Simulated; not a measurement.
The system is TlCl.

```xyz
2
Lattice="3.8340 0.0000 0.0000 0.0000 3.8340 0.0000 0.0000 0.0000 3.8340" Properties=species:S:1:pos:R:3 pbc="T T T"
Tl    0.0000    0.0000    0.0000
Cl    1.9170    1.9170    1.9170
```

Program: an electronic-structure code. Alike in all runs: potentials or basis built-in PAW; cell as given; cutoff (eV) 420. Hardware: 2 threads of Arm Neoverse V2, with other jobs on the host.

**Question.** Order these runs on this cell by their wall time, lowest first.
A. task single point; level PBE; spin off; k mesh 7 × 7 × 7; smearing gaussian 0.011 eV
B. task band structure; level PBEsol; spin off; k mesh 7 × 7 × 7; smearing fermi-dirac 0.05 eV; points for each segment of the path 14
C. task band structure; level LDA; spin SOC, no magnetisation; k mesh 5 × 5 × 5; smearing fermi-dirac 0.05 eV; points for each segment of the path 14

**Answer.** A (0.62 s), B (1.4 s), C (6.6 s).
